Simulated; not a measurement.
Runs of the program on YbNi2. Symmetry: Fd-3m, No. 227, cubic system. The conventional cell has a = 7.099 Å, b = 7.099 Å, c = 7.099 Å, α = 90.00°, β = 90.00°, γ = 90.00°. Yb (site symmetry -43m) has 12 Ni at 2.94 Å and 4 Yb at 3.07 Å as nearest neighbours. Ni (site symmetry -3m) has 6 Ni at 2.51 Å as nearest neighbours.

```tsv
spin	fixed moment (μB)	pressure (GPa)	moment (μB)
collinear, program default start	0.0	1.9	0.00
collinear, ferromagnetic start	6.0	(b)	6.00
collinear, ferromagnetic start	7.5	(a)	7.50
collinear, ferromagnetic start	3.0	3.3	3.00
collinear, ferromagnetic start	12.0	16.4	12.00
collinear, ferromagnetic start	4.5	4.9	4.50
collinear, ferromagnetic start	9.0	11.4	9.00
collinear, ferromagnetic start	1.5	2.2	1.50
```

Alike in all rows: task single point; level PBE; potentials or basis built-in PAW; cell as given; k mesh 6 × 6 × 6; cutoff (eV) 420; smearing fermi-dirac 0.05 eV.

Task: Fill in the values left out.

Result: (a) 9.2; (b) 7.4.

Caveats: the total moment is fixed, so each spin has its own Fermi level; the thresholds are loose for stress.

Time and hardware: 8 timed runs behind this (PBE single point; inputs of 6 atoms) took 10 to 26 s of wall time each (median 20 s), on 2 threads of Arm Neoverse V1. The hosts were shared with other jobs. The program was a development build.
